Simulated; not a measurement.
TaS2, DFT, LDA, all-electron LAPW, scalar-relativistic, run on 1 thread of Arm Neoverse V2 on a shared host.

The cell is the one relaxed in the Materials Project (mp-10014), not relaxed further here; entries there can be hypothetical. The listed cell was then made from it by scaling, straining or moving an atom.

Command: `dft run input.yaml --threads 1 --pin off --max-ram 6144MiB --backend cpu --events-out ev --progress --plain --runs-dir out`

```yaml
crystal:
  lattice:
    - [1.6688130158, 0.9634896439, 6.3916977188]
    - [-1.6688130158, 0.9634896439, 6.3916977188]
    - [0.0, -1.9269792878, 6.3916977188]
  atoms:
    - { symbol: Ta, position: [0.16674899, 0.16674899, 0.16674899] }
    - { symbol: S, position: [0.58180508, 0.58180508, 0.58180508] }
    - { symbol: S, position: [0.41844593, 0.41844593, 0.41844593] }
kpoints:
  mp_grid: { grid: [13, 13, 13] }
  band_path:
    path:
      - [0.0, 0.0, 0.0]
      - [-0.5, -0.5, -0.5]
      - [-0.5, -0.181815193, -0.818184807]
      - [-0.181815193, 0.181815193, -0.5]
      - [0.0, 0.0, -0.5]
      - [0.0, 0.0, 0.0]
      - [0.0, 0.3409075965, -0.3409075965]
      - [-0.3409075965, 0.0, -0.6590924035]
      - [-0.5, 0.0, -0.5]
    npoints: 5
scf:
  occupations: { method: fermi_dirac, width: 0.03 }
hamiltonian:
  xc: lda
  pseudopotentials: { kind: all_electron, lapw: { basis_error: 0.001 } }
output:
  forces: true
  stress: true
  eigenvalues: true
```

Q: How large is the problem that the program sets up?

A: 231 irreducible k-points, 611 plane waves at Γ, 43 bands.

Q: About how long does it take, and how much memory does it use?

A: 4.7 min of wall time for 8 SCF iterations, with a peak of 1 GiB. Times on shared machines scatter by tens of per cent.
